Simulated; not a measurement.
A (110) slab of TiO₂ (P4_2/mnm (No. 136)), 12 planes, outer planes O (top) and O (bottom), with 24 atoms (Ti8O16) in a surface cell of A = 19.083 Å², as cut from the bulk:

```yaml
crystal:
  lattice:
    - [2.93899, 0.00000, 0.00000]
    - [0.00000, 6.49300, 0.00000]
    - [0.00000, 0.00000, 27.27907]
  atoms:
    - { symbol: O, position: [0.00000, 0.00000, 0.27494] }
    - { symbol: Ti, position: [0.00000, 0.50000, 0.32148] }
    - { symbol: Ti, position: [0.50000, 0.00000, 0.32148] }
    - { symbol: O, position: [0.50000, 0.30444, 0.32148] }
    - { symbol: O, position: [0.50000, 0.69556, 0.32148] }
    - { symbol: O, position: [0.00000, 0.00000, 0.36803] }
    - { symbol: O, position: [0.00000, 0.50000, 0.39395] }
    - { symbol: Ti, position: [0.00000, 0.00000, 0.44049] }
    - { symbol: Ti, position: [0.50000, 0.50000, 0.44049] }
    - { symbol: O, position: [0.50000, 0.80444, 0.44049] }
    - { symbol: O, position: [0.50000, 0.19556, 0.44049] }
    - { symbol: O, position: [0.00000, 0.50000, 0.48704] }
    - { symbol: O, position: [0.00000, 0.00000, 0.51296] }
    - { symbol: Ti, position: [0.00000, 0.50000, 0.55951] }
    - { symbol: Ti, position: [0.50000, 0.00000, 0.55951] }
    - { symbol: O, position: [0.50000, 0.30444, 0.55951] }
    - { symbol: O, position: [0.50000, 0.69556, 0.55951] }
    - { symbol: O, position: [0.00000, 0.00000, 0.60605] }
    - { symbol: O, position: [0.00000, 0.50000, 0.63197] }
    - { symbol: Ti, position: [0.00000, 0.00000, 0.67852] }
    - { symbol: Ti, position: [0.50000, 0.50000, 0.67852] }
    - { symbol: O, position: [0.50000, 0.80444, 0.67852] }
    - { symbol: O, position: [0.50000, 0.19556, 0.67852] }
    - { symbol: O, position: [0.00000, 0.50000, 0.72506] }
```

The calculation used DFT PBEsol, scalar-relativistic, plane waves, PAW. Cutoff 420 eV; k points 9×4×1 on the computed 24-atom cell (Γ-centred); Gaussian smearing, width 0.05 eV; no spin polarisation. The cell repeats along c with a dipole correction in the vacuum.

Against the same 24 atoms in the bulk, the slab as cut lies 3.628 eV higher and the relaxed slab 1.253 eV higher.

Task: Work out the surface energy before and after relaxation.

Result: The slab has two faces, so γ = (E_slab − N·E_bulk)/(2A), the mean of both. As cut: 3.628/(2 × 19.083) = 0.0951 eV/Å², and 1 eV/Å² = 16.02 J/m², so γ = 1.52 J/m². Relaxed: 1.253/(2 × 19.083) = 0.0328 eV/Å² = 0.53 J/m². Relaxation recovers 65 % of the cost of cutting.

Task: What is the ideal work of this cut, per area?

Result: Griffith's ideal work is 2γ: 3.05 J/m² if the new faces stay rigid, 1.05 J/m² if they relax. Other cuts parallel to this plane can cost less. One thickness was run, 12 planes, so γ can still shift with it.

Wall times, where recorded: PBEsol cell relaxation (6 atoms), 35 s on one thread of Intel Xeon Platinum 8488C (Sapphire Rapids); PBEsol single point (2 runs, 6 to 24 atoms), 10 s to 1.7 min each on 2 threads of Intel Xeon Platinum 8259CL (Skylake/Cascade Lake); PBEsol relaxation (24 atoms), 8.6 min on 2 threads of Intel Xeon Platinum 8259CL (Skylake/Cascade Lake). Launch command of the longest: `dft run input.yaml --threads 2 --pin off --max-ram 5120MiB --backend cpu --events-out ev --progress --plain --runs-dir out`. The times give a sense of scale, and aren't a controlled comparison. The hosts were shared, and the program was a development build.
